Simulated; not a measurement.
**What a change of settings does to a run on CuPt**

Structure from Materials Project entry mp-644311 (possibly hypothetical), not relaxed further. The listed cell was then made from it by scaling, straining or moving an atom.

First run: DFT, PBE, PAW with the program's default frozen-core files, scalar-relativistic.

Command: `dft run input.yaml --threads 1 --pin off --max-ram 2048MiB --backend cpu --events-out ev --progress --plain --runs-dir out` The run took 12 s on 1 thread of Intel(R) Xeon(R) 6975P-C (Granite Rapids), on a shared host, peak memory 0.58 GiB.

```yaml
crystal:
  lattice:
    - [1.3438852951, 0.7758925369, 4.1870904581]
    - [-1.3438852951, 0.7758925369, 4.1870904581]
    - [0.0, -1.5517850737, 4.1870904581]
  atoms:
    - { symbol: Cu, position: [0.0, 0.0, 0.0] }
    - { symbol: Pt, position: [0.5, 0.5, 0.5] }
kpoints:
  mp_grid: { grid: [17, 17, 17] }
scf:
  occupations: { method: fermi_dirac, width: 0.08 }
hamiltonian:
  xc: pbe
  pseudopotentials: { kind: paw }
output:
  forces: true
  stress: true
  eigenvalues: true
  efg: { contact_densities: true }
  write_density: true
  write_potential: true
  elf: true
  volumetric_format: npy
```

Result: converged; pressure 15.59 GPa; 7 SCF iterations.

Spin polarisation is left out, and whether a magnetic state lies lower isn't shown here.

Spin–orbit coupling is left out, though it moves levels of the heavy atoms by tenths of an eV or more.

The input is then changed:

```diff
@@ -10,5 +10,5 @@
   mp_grid: { grid: [17, 17, 17] }
 scf:
-  occupations: { method: fermi_dirac, width: 0.08 }
+  occupations: { method: fermi_dirac, width: 0.2 }
 hamiltonian:
   xc: pbe
```

Problem. Predict the outcome of the changed run.

Solution. It converged; energy at zero smearing +5.0 meV/atom from the first run; pressure 16.12 GPa; 7 SCF iterations.
